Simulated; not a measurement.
## Ga3Se (Pm-3m), one atom moved along a line

Level of theory: DFT PBEsol+D3(BJ), scalar-relativistic, plane waves, PAW. The runs took a 420 eV cutoff, a Γ-centred 12×12×12 mesh and Gaussian smearing (0.15 eV). No spin polarisation. Energies are free energies at this smearing, counted from the undisturbed cell; pressure is positive in compression.

The starting cell (relaxed at this level; with this scan's settings it stands at 0.1 GPa; it needn't be the usual structure):

```xyz
4
Lattice="4.2249 0.0000 0.0000 0.0000 4.2249 0.0000 0.0000 0.0000 4.2249" Properties=species:S:1:pos:R:3 pbc="T T T"
Ga    0.0000    2.1125    2.1125
Ga    2.1125    0.0000    2.1125
Ga    2.1125    2.1125    0.0000
Se    0.0000    0.0000    0.0000
```

Atom 4 (Se) is moved by x along the Cartesian unit vector (0.000, -0.707, -0.707); the cell and all other atoms stay fixed. The cell is metallic on the mesh throughout.

Over the sampled range (-0.4500 to 0.4050), is the undisturbed cell the lowest point?

Yes, every other sampled point lies higher.

The scan:

| x (Å) | ΔE (meV/cell) |
| --- | --- |
| -0.4500 | 137.4 |
| -0.2700 | 41.8 |
| -0.0900 | 4.2 |
| 0.0000 | 0.0 |
| 0.1800 | 17.6 |
| 0.3150 | 58.9 |
| 0.3600 | 80.0 |
| 0.4050 | 105.8 |

Cost: 8 runs of about 5.3 core-minutes in all, on Intel Xeon Platinum 8488C (Sapphire Rapids) (shared hosts).